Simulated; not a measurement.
Runs of the program on TlCl. The structure is cubic, space group Pm-3m (No. 221). Conventional cell: a = 3.834 Å, b = 3.834 Å, c = 3.834 Å, α = 90.00°, β = 90.00°, γ = 90.00°. Tl (site symmetry m-3m) has 8 Cl at 3.32 Å as nearest neighbours. Cl (site symmetry m-3m) has 8 Tl at 3.32 Å as nearest neighbours.

```csv
task,level,spin,k mesh,smearing,points for each segment of the path,pressure (GPa)
band structure,PBE,off,7 × 7 × 7,fermi-dirac 0.05 eV,14,1.3
band structure,LDA,"SOC, no magnetisation",5 × 5 × 5,fermi-dirac 0.05 eV,14,(a)
single point,PBE,off,7 × 7 × 7,gaussian 0.011 eV,-,1.3
band structure,LDA,off,7 × 7 × 7,fermi-dirac 0.05 eV,14,-3.2
band structure,PBEsol,off,7 × 7 × 7,fermi-dirac 0.05 eV,14,-1.4
```

Alike in all rows: potentials or basis built-in PAW; cell as given; cutoff (eV) 420.

Estimate the missing entries.

(a) -3.4.

Caveats: the PAW data sets come from PBE, with cores solved anew for the run's functional, which leaves a small shift of forces and pressure (some runs).

Time and hardware: 5 timed runs behind this (inputs of 2 atoms) took 0.62 to 6.6 s of wall time each (median 1.4 s), on 2 threads of Arm Neoverse V2. The hosts were shared, so the times are rough. The program was a development build.
